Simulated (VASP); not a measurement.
# Self-consistent run: k-point mesh in 9 materials

VASP 6.6.1, self-consistent run with LDA. Wanted: energy within 2 meV/atom; forces within 0.01 eV/Å.

How a row was found: one setting at a time is tightened, the rest of the input stays as it is, and the loosest value from which all tighter runs agree with the tightest within half of the tolerance is taken.

In 6 of the 9 materials the energy asks for a tighter value than the forces, in 1 it is the other way round, and in 2 both need the same.

| Material | Energy: mesh (spacing, 1/Å) | Forces: mesh (spacing, 1/Å) |
|---|---|---|
| TlBr (P4mm) | 5 × 5 × 5 (0.32) | 3 × 3 × 3 (0.53) |
| PbF₂ (Imm2) | 3 × 3 × 3 (0.61) | 3 × 3 × 3 (0.61) |
| ZrS₂ (P3m1) | 9 × 9 × 5 (0.22) | 9 × 9 × 5 (0.22) |
| PbSe (I4mm) | 8 × 8 × 8 (0.22) | 10 × 10 × 10 (0.18) |
| NaH (P4mm) | 8 × 8 × 8 (0.27) | ≤ 3 × 3 × 3 (≥ 0.72) |
| RuS₂ (P1) | 4 × 4 × 4 (0.28) | 3 × 3 × 3 (0.38) |
| MgF₂ (Cm) | 3 × 3 × 4 (0.51) | ≤ 2 × 2 × 3 (≥ 0.68) |
| ZnSe (Imm2) | 8 × 8 × 8 (0.24) | 3 × 3 × 3 (0.64) |
| BP (Imm2) | 10 × 10 × 10 (0.24) | 7 × 7 × 7 (0.34) |

A ≤ means that even the loosest run tried was enough; a > means that the value before the tightest run was still off, so the need isn't settled.

The spacing is the largest over the three reciprocal axes, with the factor 2π.

Space groups are those of the cells as run; some cells were distorted on purpose.

Wall-clock times: LDA relaxation (8 runs, 2 to 12 atoms), 5.1 to 51 min each on 1 to 8 MPI ranks; LDA relaxation with spin-orbit coupling (3 atoms), 19 min on 8 MPI ranks. They ran on various AMD EPYC and Intel Xeon processors. Launch command of the longest: `mpirun -np 8 vasp_std > vasp.out`. The times give a sense of scale, and aren't a controlled comparison. The hosts were shared, so the times are rough.
